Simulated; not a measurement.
CrB2:

```
Cr B
1.0
     2.97000    0.00000    0.00000
    -1.48500    2.57210    0.00000
     0.00000    0.00000    3.07000
Cr B
1 2
Direct
  0.00000 0.00000 0.00000
  0.66667 0.33333 0.50000
  0.33333 0.66667 0.50000
```

Alike in all runs: program unnamed; functional PBE; potentials or basis built-in PAW; cutoff 420 eV (not typed: the program's choice for these potentials); k mesh 9 × 9 × 7; occupations fermi-dirac, width 0.05 eV.

Starts and where they ended:

```csv
start,free energy over the lowest (meV/atom),net moment (μB),site or absolute moments (μB),gap
"collinear spin, program default start; fixed moment 0",22.9,0.00,-,-
"collinear spin, ferromagnetic start of up to 6 μB; fixed moment 6",2583.2,6.00,Cr +3.69; B +0.34,-
"collinear spin, ferromagnetic start of up to 0.8 μB; fixed moment 0.8",2.9,0.80,Cr +0.75; B -0.00,-
"collinear spin, ferromagnetic start of up to 2.2 μB; fixed moment 2.2",49.2,2.20,Cr +2.02; B -0.02,-
"collinear spin, ferromagnetic start of up to 3 μB; fixed moment 3",270.0,3.00,Cr +2.54; B +0.02,-
"collinear spin, ferromagnetic start of up to 4.5 μB; fixed moment 4.5",1151.4,4.50,Cr +3.24; B +0.16,-
"collinear spin, ferromagnetic start of up to 1.5 μB; fixed moment 1.5",0.0,1.50,Cr +1.42; B -0.02,-
"collinear spin, ferromagnetic start of up to 3.8 μB; fixed moment 3.8",672.1,3.80,Cr +2.95; B +0.08,-
```

All polarised runs hold their moment fixed, so the table maps the energy against it. A still lower state may exist.

Caveats: the total moment is fixed, so each spin has its own Fermi level; a cell with one magnetic atom can't hold antiferromagnetic order, which such compounds often take (some runs).

Cost: 8 timed runs behind this (PBE single point; inputs of 3 atoms) needed 0.67 to 2 s of wall time each (median 1.6 s), on 2 threads of Arm Neoverse V2. Launch command: `dft run input.yaml --threads 2 --pin off --max-ram 5632MiB --backend cpu --events-out ev --progress --plain --runs-dir out`. The hosts were shared with other jobs. The program was a development build.
